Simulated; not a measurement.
CuPd (Skaergaardite):

```
Pd Cu
1.0
     2.98800    0.00000    0.00000
     0.00000    2.98800    0.00000
     0.00000    0.00000    2.98800
Pd Cu
1 1
Cartesian
  1.4940 1.4940 1.4940
  0.0000 0.0000 0.0000
```

- Program: an electronic-structure code
- Task: relaxation of cell and atoms
- Functional: PBE
- Potentials or basis: built-in PAW
- Cutoff: 420 eV (not typed: the program's choice for these potentials)
- k mesh: 9 × 9 × 9
- Occupations: fermi-dirac, width 0.05 eV
- Spin: no spin polarisation

At the start: volume 13.34 Å³/atom.

Question: Where does the relaxation end?

Answer: It ends after 4 steps and the volume is 13.70 Å³/atom (+2.7 %); space group Pm-3m (No. 221, to 0.05 Å).

The path:
```
step  energy change (eV)  largest force (eV/Å)  volume (Å³)
   1              0.0000                0.0000        26.68
   2             -0.0094                0.0000        27.37
   3             -0.0094                0.0000        27.41
   4             -0.0098                0.0000        27.41
```

Final structure:
```
Pd Cu
1.0
     3.01503    0.00000    0.00000
     0.00000    3.01503    0.00000
     0.00000    0.00000    3.01503
Pd Cu
1 1
Direct
  0.50000 0.50000 0.50000
  0.00000 0.00000 0.00000
```

Caveat: the plane-wave basis is chosen anew once the cell has moved, so the energies of steps on either side of that aren't comparable.

The PBE cell relaxation behind this (2 atoms in its input) took 2.7 s of wall time on 2 threads of Arm Neoverse V2, with a peak memory of 0.31 GiB. Command: `dft run input.yaml --threads 2 --pin off --max-ram 5632MiB --backend cpu --events-out ev --progress --plain --runs-dir out`. The host was shared, and the program was a development build.
